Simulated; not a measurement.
Crystal: ZrPRu.

```
CELL_PARAMETERS angstrom
6.45438 0.00000 0.00000
-3.22719 5.58966 0.00000
0.00000 0.00000 3.80105
ATOMIC_POSITIONS crystal
Ru 0.00000 0.24439 0.50000
Ru 0.24439 0.00000 0.50000
Ru 0.75561 0.75561 0.50000
Zr 0.00000 0.58407 0.00000
Zr 0.58407 0.00000 0.00000
Zr 0.41593 0.41593 0.00000
P 0.00000 0.00000 0.00000
P 0.33333 0.66667 0.50000
P 0.66667 0.33333 0.50000
```

The cell is a database's computed one.

Base run:

| Item | Value |
| --- | --- |
| Program | unnamed code |
| Functional | r2SCAN |
| Potentials or basis | built-in PAW |
| Cutoff | 500 eV |
| Density cutoff | 2000 eV |
| k mesh | 5 × 5 × 7 |
| Occupations | fermi-dirac, width 0.05 eV |
| Spin | no spin polarisation |

Its results: band gap on the k mesh none (metal or under the smearing width); pressure -0.2 GPa; largest force 0.047 eV/Å.

Task: The run is repeated on the same cell with these changes: functional from r2SCAN to PBEsol; cutoff from 500 eV to 420 eV; density cutoff from 2000 eV to 1680 eV. What comes out?

Result: Band gap on the k mesh none (metal or under the smearing width); pressure -4.7 GPa; largest force 0.059 eV/Å.

Caveats: the PAW data sets come from PBE, with cores solved anew for the run's functional, which leaves a small shift of forces and pressure.

Not every run made on this cell is shown here.

Wall-clock times with 9 atoms in the input: PBEsol band structure, 79 s on 4 threads of AMD EPYC 7571; r2SCAN band structure, 80 s on 4 threads of Intel Xeon at 2.5 GHz (Skylake/Cascade Lake). Launch command: `dft run input.yaml --threads 4 --pin off --max-ram 11264MiB --backend cpu --events-out ev --progress --plain --runs-dir out`. Each time covers all that its run computed. The hosts were shared, and the program was a development build.
